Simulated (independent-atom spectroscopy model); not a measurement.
# X-ray fluorescence of KBiO₂

Material: KBiO₂, density 6.145 g/cm³ (from a cell in the Crystallography Open Database). Calculated with the Sherman equation for a thick sample under monochromatic light: primary fluorescence only, ideal detector. Only a fixed set of main lines is modelled (Kα, Kβ; from Sc Lℓ, Lη, Lα, Lβ1-4,6,15, Lγ1-3; from Gd Mα and Mβ, which are rough), and Siegbahn partners within 80 eV are merged at their weighted mean. Lines under 1 keV or 0.3 % are left out.

Input settings:

```yaml
task: "xrf"
elements: ["K", "Bi", "O"]
counts: [1, 1, 2]
density: 6.145   # g/cm^3
photon_energy: 17.479   # keV
incidence_angle: 45   # deg
take_off_angle: 45   # deg
```

Conditions: 17.479 keV photons, incidence 45°, take-off 45° from the surface.

```csv
energy (keV),assignment,relative intensity,depth (μm)
2.422,"Bi Mα1,2",3.7,1.3
2.525,Bi Mβ,2.3,1.5
9.419,Bi Lℓ,4.9,5.1
10.731,Bi Lα2,11.2,6.0
10.839,Bi Lα1,100.0,6.1
11.712,Bi Lη,1.9,6.7
12.480,Bi Lβ6,1.7,7.2
12.691,Bi Lβ4,6.1,7.3
12.976,"Bi Lβ2,15",26.3,7.5
13.024,Bi Lβ1,77.3,7.5
13.211,Bi Lβ3,6.8,7.6
15.248,Bi Lγ1,13.5,6.3
15.582,Bi Lγ2,1.4,6.5
15.709,Bi Lγ3,1.7,6.5
```

The depth is the 1/e sampling depth of each line in this geometry.

No peak is listed for K, O: its lines are not excited, lie outside the range or fall under the cut.
